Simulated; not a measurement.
Input of a run:

The input input.yaml:

```yaml
crystal:
  lattice:
    - [0.0, 2.179, 2.179]
    - [2.179, 0.0, 2.179]
    - [2.179, 2.179, 0.0]
  atoms:
    - { symbol: Si, position: [0.0, 0.0, 0.0] }
    - { symbol: C, position: [0.75, 0.75, 0.75] }
hamiltonian:
  xc: hf
  pseudopotentials: { kind: paw }
kpoints:
  mp_grid: { grid: [6, 6, 6] }
  band_path:
    path:
      - [[0.0, 0.0, 0.0], [0.5, 0.0, 0.5], [0.5, 0.25, 0.75], [0.375, 0.375, 0.75], [0.0, 0.0, 0.0], [0.5, 0.5, 0.5], [0.625, 0.25, 0.625], [0.5, 0.25, 0.75], [0.5, 0.5, 0.5], [0.375, 0.375, 0.75]]
      - [[0.625, 0.25, 0.625], [0.5, 0.0, 0.5]]
    npoints: 4
scf:
  occupations: { method: fermi_dirac, width: 0.05 }
  n_extra_bands: 6
output:
  forces: true
  stress: true
  eigenvalues: true
  fatbands: false
```

Potentials or basis: built-in PAW.

Run with:

```console
$ dft run input.yaml --threads 2 --pin off --max-ram 5632MiB --backend cpu --events-out ev --progress --plain --runs-dir out
```

(1) Estimate the band gap along the path.

(2) Estimate the pressure.

(3) Predict the band gap on the k mesh.

Answers

(1) 8.68 eV, indirect (least direct gap 12.97 eV).

(2) 1.5 GPa.

(3) 8.68 eV, indirect (least direct gap 12.97 eV).

Caveat: the PAW data sets come from PBE, with cores solved anew for the run's functional, which leaves a small shift of forces and pressure; the thresholds are loose for stress.

**What was measured.**

From “Insight into the structural, elastic and electronic properties of a new orthorhombic 6O-SiC polytype”, 2020, pmc:7200658, for a bulk crystal of SiC: band gap 2.4 eV (indirect).

Against the measured gap of SiC, 2.4 eV (indirect; quoted in “Insight into the structural, elastic and electronic properties of a new orthorhombic 6O-SiC polytype”, 2020, pmc:7200658), the calculated 8.68 eV is off by +6.28 eV. So large a miss can be the level of theory's own, or it may mean another phase, state or a wrong row. The value is that of HF, without temperature or zero-point motion.

Cost: the HF band structure behind this (2 atoms in its input) took 51 s of wall time on 2 threads of AMD EPYC 7B13 (Zen 3), with a peak memory of 0.66 GiB. The host was shared, so the time is rough. The program was a development build.
